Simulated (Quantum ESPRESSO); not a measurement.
**BeSe: dielectric tensor and Born charges under several settings**

```xyz
2
Lattice="0.0000 2.5350 2.5350 2.5350 0.0000 2.5350 2.5350 2.5350 0.0000" Properties=species:S:1:pos:R:3 pbc="T T T"
Se    3.8025    3.8025    3.8025
Be    0.0000    0.0000    0.0000
```

All runs used Quantum ESPRESSO 7.5; k mesh 6 × 6 × 6, shifted; given cell; no spin polarisation; cutoff 612 eV; occupations smeared at first, fixed for the response.

| level | potentials | pressure (GPa) | ε∞ (diagonal) | Born charge of atom 1 (e) |
| --- | --- | --- | --- | --- |
| LDA | GBRV 1.5 LDA | 0.7 | 6.14 | -1.47 |
| PBE | GBRV 1.5 PBE | 5.6 | 6.09 | -1.47 |
| PBEsol | GBRV 1.5 PBEsol | 3.1 | 6.17 | -1.47 |
| WC | GBRV 1.5 PBE | 3.7 | 6.17 | -1.49 |
| BLYP | GBRV 1.5 PBE | ? | ? | ? |
| AM05 | GBRV 1.5 PBE | 3.8 | 6.15 | -1.47 |

Q: What stands in the row left open?

A: Pressure 8.8 GPa; ε∞ 5.87; Born charge of atom 1 -1.50 e.

Caveats: the cell is more than 3 GPa from zero pressure, which shifts response properties (some runs); the potentials were made for another functional, which shifts forces and pressure (some runs).

For the row left open. Caveat: the potentials were made for another functional, which shifts forces and pressure; the cell is more than 3 GPa from zero pressure, which shifts response properties.

Run times: 6 timed runs behind this (inputs of 2 atoms) took 2.1 to 2.3 min of wall time each (median 2.2 min), on one thread of Intel Xeon at 2.5 GHz (Skylake/Cascade Lake). The hosts were shared with other jobs, which can slow a run.
